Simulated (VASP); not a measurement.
# ZrB (R3m) in VASP: notebook

One crystal, ZrB, is run at these levels: PBE; tasks: single point.

Everything below comes from runs of VASP 6.6.1. Logs are shortened: lines on timing, memory, paths and dates and some standing lists are left out, and cuts for length are marked.

## (1) The cell of the first run

The structure is trigonal, space group R3m (No. 160). Conventional cell: a = 3.288 Å, b = 3.288 Å, c = 8.054 Å, α = 90.00°, β = 90.00°, γ = 120.00°. Zr (site symmetry 3m) is surrounded by 6 B at 2.19 to 2.48 Å. Around B (site symmetry 3m) lie 6 Zr at 2.19 to 2.48 Å.

## (2) Single point, PBE (all B atoms moved -0.250 Å, as atom 2 along Cartesian [1 1 1])

INCAR

```
SYSTEM = ZrB
PREC     = Accurate       ! precision mode
ENCUT    = 520            ! plane-wave cutoff, eV
EDIFF    = 1E-6           ! SCF threshold, eV
ISMEAR   = 0              ! smearing method
SIGMA    = 0.15           ! smearing width, eV
LREAL    = .False.        ! projectors in reciprocal space
LASPH    = .True.         ! aspherical terms in the spheres
NELM     = 80             ! most SCF steps
ALGO     = Fast           ! electronic algorithm
ISIF     = 2              ! what is computed and relaxed
LWAVE    = .False.        ! write WAVECAR
LCHARG   = .False.        ! write CHGCAR
GGA      = PE             ! functional
NBANDS   = 14             ! bands
```

KPOINTS

```
Automatic mesh
0
Gamma
  18 18 18
  0 0 0
```

POSCAR

```
ZrB
1.0
    0.0000000000      2.3250000000      2.3250000000
    2.3250000000      0.0000000000      2.3250000000
    2.3250000000      2.3250000000      0.0000000000
Zr B
1 1
Direct
    0.0000000000      0.0000000000      0.0000000000
    0.4689596629      0.4689596629      0.4689596629
```

Potentials or basis: VASP PAW PBE potentials, release 64 (Zr_sv, B).

On the command line:

```
$ cat potpaw_PBE.64/Zr_sv/POTCAR potpaw_PBE.64/B/POTCAR > POTCAR
$ mpirun -np 1 vasp_std > vasp.out
```

OUTCAR:

```text
SYSTEM = ZrB
   PREC = Accurate
   ENCUT = 520
   EDIFF = 1E-6
   ISMEAR = 0
   LREAL = .False.
   LASPH = .True.
   NELM = 80
   ISIF = 2
   GGA = PE

 ion  position               nearest neighbor table
   1  0.000  0.000  0.000-   2 2.19   2 2.19   2 2.19   2 2.48   2 2.48   2 2.48
   2  0.469  0.469  0.469-   1 2.19   1 2.19   1 2.19   1 2.48   1 2.48   1 2.48

  LATTYP: Found a face centered cubic cell.
 ALAT       =     4.6500000000

  Lattice vectors:

 A1 = (   0.0000000000,   2.3250000000,   2.3250000000)
 A2 = (   2.3250000000,   0.0000000000,   2.3250000000)
 A3 = (   2.3250000000,   2.3250000000,   0.0000000000)

Analysis of symmetry for initial positions (statically):
=====================================================================
 Subroutine PRICEL returns:
 Original cell was already a primitive cell.

 Routine SETGRP: Setting up the symmetry group for a
 face centered cubic supercell.

 Subroutine GETGRP returns: Found  6 space group operations
 (whereof  6 operations were pure point group operations)
 out of a pool of 48 trial point group operations.

The static configuration has the point symmetry C_3v.

Analysis of symmetry for dynamics (positions and initial velocities):
=====================================================================
 Subroutine PRICEL returns:
 Original cell was already a primitive cell.

 Routine SETGRP: Setting up the symmetry group for a
 face centered cubic supercell.

 Subroutine GETGRP returns: Found  6 space group operations
 (whereof  6 operations were pure point group operations)
 out of a pool of 48 trial point group operations.

The dynamic configuration has the point symmetry C_3v.

 Subroutine INISYM returns: Found  6 space group operations
 (whereof  6 operations are pure point group operations),
 and found     1 'primitive' translations

----------------------------------------------------------------------------------------

                                     Primitive cell

  volume of cell :      25.1362

  direct lattice vectors                    reciprocal lattice vectors
     0.000000000  2.325000000  2.325000000    -0.215053763  0.215053763  0.215053763
     2.325000000  0.000000000  2.325000000     0.215053763 -0.215053763  0.215053763
     2.325000000  2.325000000  0.000000000     0.215053763  0.215053763 -0.215053763

  length of vectors
     3.288046533  3.288046533  3.288046533     0.372484045  0.372484045  0.372484045

  position of ions in fractional coordinates (direct lattice)
     0.000000000  0.000000000  0.000000000
     0.468959663  0.468959663  0.468959663

  ion indices of the primitive-cell ions
   primitive index   ion index
                 1           1
                 2           2

----------------------------------------------------------------------------------------

 KPOINTS: Automatic mesh

Automatic generation of k-mesh.
 Grid dimensions read from file:
 generate k-points for:   18   18   18

 Generating k-lattice:

  Cartesian coordinates                     Fractional coordinates (reciprocal lattice)
    -0.011947431  0.011947431  0.011947431     0.055555556  0.000000000  0.000000000
     0.011947431 -0.011947431  0.011947431     0.000000000  0.055555556  0.000000000
     0.011947431  0.011947431 -0.011947431     0.000000000  0.000000000  0.055555556

  Length of vectors
     0.020693558  0.020693558  0.020693558

  Shift w.r.t. Gamma in fractional coordinates (k-lattice)
     0.000000000  0.000000000  0.000000000

 Subroutine IBZKPT returns following result:
 ===========================================

 Found    580 irreducible k-points:

 Following reciprocal coordinates:
            Coordinates               Weight
  0.000000  0.000000  0.000000      1.000000
  0.055556  0.000000  0.000000      6.000000
  0.055556  0.055556  0.055556      2.000000
  0.111111  0.000000  0.000000      6.000000
  0.111111  0.111111  0.111111      2.000000
  0.166667  0.000000  0.000000      6.000000
[... 16 lines left out ...]
  0.111111  0.055556  0.111111      6.000000
  0.166667  0.055556  0.000000     12.000000
 [... further k-points ...]
   k-points           NKPTS =    580   k-points in BZ     NKDIM =    580   number of bands    NBANDS=     14
   number of dos      NEDOS =    301   number of ions     NIONS =      2
   total plane-waves  NPLWV =  13824
   dimension x,y,z NGX =    24 NGY =   24 NGZ =   24
   dimension x,y,z NGXF=    48 NGYF=   48 NGZF=   48
   ions per type =               1   1
   NGX,Y,Z   is equivalent  to a cutoff of  12.13, 12.13, 12.13 a.u.
   NGXF,Y,Z  is equivalent  to a cutoff of  24.27, 24.27, 24.27 a.u.
 SYSTEM =  ZrB
   PREC   = accura    normal or accurate (medium, high low for compatibility)
   ISTART =      0    job   : 0-new  1-cont  2-samecut
   ICHARG =      2    charge: 1-file 2-atom 10-const
   ISPIN  =      1    spin polarized calculation?
   LNONCOLLINEAR =      F non collinear calculations
   LSORBIT =      F    spin-orbit coupling
   LASPH  =      T    aspherical Exc in radial PAW
   ENCUT  =  520.0 eV  38.22 Ry    6.18 a.u.   6.11  6.11  6.11*2*pi/ulx,y,z
   NELM   =     80;   NELMIN=  2; NELMDL= -5     # of ELM steps
   EDIFF  = 0.1E-05   stopping-criterion for ELM
   LREAL  =      F    real-space projection
   EDIFFG = 0.1E-04   stopping-criterion for IOM
   NSW    =      0    number of steps for IOM
   IBRION =     -1    ionic relax: 0-MD 1-quasi-New 2-CG
   NFREE  =      0    steps in history (QN), initial steepest desc. (CG)
   ISIF   =      2    stress and relaxation
   ISYM   =      2    0-nonsym 1-usesym 2-fastsym
   POTIM  = 0.5000    time-step for ionic-motion
   TEBEG  =    0.0;   TEEND  =   0.0 temperature during run
   PSTRESS=    0.0 pullay stress
   NELECT =      15.0000    total number of electrons
   NUPDOWN=      -1.0000    fix difference up-down
   EMIN   =  10.00;   EMAX   =-10.00  energy-range for DOS
   EFERMI =   0.00;   METHOD = LEGACY
   ISMEAR =     0;   SIGMA  =   0.15  broadening in eV -4-tet -1-fermi 0-gaus
   EFERMI_NEDOS =   21; number of points for ismear=-14 and -15
   IALGO  =     68    algorithm
   IMIX   =      4    mixing-type and parameters
     AMIX     =   0.40;   BMIX     =  1.00
     AMIX_MAG =   1.60;   BMIX_MAG =  1.00
  volume/ion in A,a.u.               =      12.57        84.81
  Fermi-wavevector in a.u.,A,eV,Ry     =   1.378285  2.604581 25.846565  1.899669
  Thomas-Fermi vector in A             =   2.503360
   LORBIT       =      0    0 simple, 1 ext, 2 COOP (PROOUT), +10 PAW based schemes
   GGA     = PE    functional components
   LHFCALC =     F    Hartree Fock is set to
   AEXX    =    0.0000 exact exchange contribution
   IVDW    =     0    specifies the selected vdW correction
   LEPSILON=     F    determine dielectric tensor
   LRPA    =     F    only Hartree local field effects (RPA)
 non-spin polarized calculation
 RMM-DIIS sequential band-by-band and
 Gauss-broadening in eV      SIGMA  =   0.15
  energy-cutoff  :      520.00
  volume of cell :       25.14
 maximum number of plane-waves:       700
   NGX = 13   NGY = 13   NGZ = 13

 number of electron      15.0000000 magnetization

 Free energy of the ion-electron system (eV)
  ---------------------------------------------------
  ext. energy  EPLUGINS =         0.00000000
  ---------------------------------------------------
  free energy    TOTEN  =       -15.26366396 eV

  energy without entropy =      -15.25210003  energy(sigma->0) =      -15.25788200

 E-fermi :   9.0817     XC(G=0): -12.1998

 val. band max:        9.0803311027   @ k =  -0.1667   0.1111   0.0000
 cond. band min:       9.0820029054   @ k =   0.2222   0.1111  -0.1667
 fundamental gap:      0.0016718026
 Fermi energy:         9.0816635429

 k-point     1 :       0.0000    0.0000    0.0000
  band No.  band energies     occupation
      1     -37.7760      2.00000
      2     -15.5370      2.00000
      3     -15.5370      2.00000
      4     -15.5149      2.00000
      5       0.7437      2.00000
      6      10.0964      0.00000
      7      10.4503      0.00000
      8      10.4503      0.00000
      9      11.8022      0.00000
     10      11.8022      0.00000
     11      14.0821      0.00000
     12      14.4354      0.00000
     13      14.4354      0.00000
     14      20.0255      0.00000

 k-point     2 :       0.0556    0.0000    0.0000
  band No.  band energies     occupation
      1     -37.7725      2.00000
      2     -15.5676      2.00000
      3     -15.5401      2.00000
      4     -15.5190      2.00000
      5       0.8294      2.00000
      6       9.8470      0.00000
      7      10.4148      0.00000
      8      10.4993      0.00000
      9      11.6171      0.00000
     10      11.8012      0.00000
     11      13.5582      0.00000
     12      14.8217      0.00000
     13      15.1953      0.00000
     14      20.2409      0.00000

 k-point     3 :       0.0556    0.0556    0.0556
  band No.  band energies     occupation
      1     -37.7725      2.00000
      2     -15.5458      2.00000
      3     -15.5399      2.00000
      4     -15.5399      2.00000
      5       0.8273      2.00000
      6       9.9347      0.00000
      7      10.3478      0.00000
      8      10.3478      0.00000
      9      11.7039      0.00000
     10      11.7039      0.00000
     11      14.0967      0.00000
     12      14.8020      0.00000
     13      14.8020      0.00000
     14      20.2441      0.00000
[... 324 lines left out ...]
 k-point    23 :       0.1111    0.0556    0.1111
  band No.  band energies     occupation
      1     -37.7632      2.00000
      2     -15.6128      2.00000
      3     -15.5596      2.00000
      4     -15.5482      2.00000
      5       1.0463      2.00000
      6       9.5211      0.00003
      7      10.0365      0.00000
      8      10.1650      0.00000
      9      11.2887      0.00000
     10      12.0736      0.00000
     11      14.0759      0.00000
     12      15.0057      0.00000
     13      16.0881      0.00000
     14      20.8017      0.00000

 k-point    24 :       0.1667    0.0556    0.0000
  band No.  band energies     occupation
      1     -37.7491      2.00000
      2     -15.7486      2.00000
      3     -15.5665      2.00000
      4     -15.5509      2.00000
      5       1.3945      2.00000
      6       8.8506      1.97062
      7       9.6336      0.00000
      8      10.3210      0.00000
      9      11.2043      0.00000
     10      12.1072      0.00000
     11      13.6101      0.00000
     12      16.2036      0.00000
     13      17.2593      0.00000
     14      22.0599      0.00000

 [... further k-points ...]
[... 5 lines left out ...]
  --------------------------------------------------------------------------------------
  -------------------------------------------------------------------------------------
  Total        6.0493037      6.0493037      6.0493037     -0.4653651     -0.4653651     -0.4653651
  in kB      385.5823111    385.5823111    385.5823111    -29.6623490    -29.6623490    -29.6623490
  external PRESSURE =     385.5823111 kB  Pullay stress =       0.0000000 kB

 VOLUME and BASIS-vectors are now :
 -----------------------------------------------------------------------------
  energy-cutoff  :      520.00
  volume of cell :       25.14
      direct lattice vectors                 reciprocal lattice vectors
     0.000000000  2.325000000  2.325000000    -0.215053763  0.215053763  0.215053763
     2.325000000  0.000000000  2.325000000     0.215053763 -0.215053763  0.215053763
     2.325000000  2.325000000  0.000000000     0.215053763  0.215053763 -0.215053763

 POSITION                                       TOTAL-FORCE (eV/Angst)
 -----------------------------------------------------------------------------------
      0.00000      0.00000      0.00000        -1.522114     -1.522114     -1.522114
      2.18066      2.18066      2.18066         1.522114      1.522114      1.522114
 -----------------------------------------------------------------------------------
    total drift:                                0.000152      0.000152      0.000152

  FREE ENERGIE OF THE ION-ELECTRON SYSTEM (eV)
  ---------------------------------------------------
  free  energy   TOTEN  =       -15.2636639649 eV

  energy  without entropy=      -15.2521000341  energy(sigma->0) =      -15.25788200
```

Wall time 2.4 min (1 thread of Intel Xeon Platinum 8375C at 2.90GHz (Ice Lake), shared host); peak memory 0.31 GiB.

Results:

| Quantity | Value |
| --- | --- |
| Free energy | -15.2637 eV |
| Pressure | 38.6 GPa |
| Largest force | 2.636 eV/Å |
| Band gap on the k mesh | none (metal or under the smearing width) |

Forces on the atoms (eV/Å):
```
Zr  -1.522 -1.522 -1.522
B    1.522  1.522  1.522
```

Caveat: the pressure on the cell as given is tens of GPa; forces of over 1 eV/Å show positions far from the minimum, so gaps and moduli don't describe the material at rest.

(Continued in part 2 of 2.)
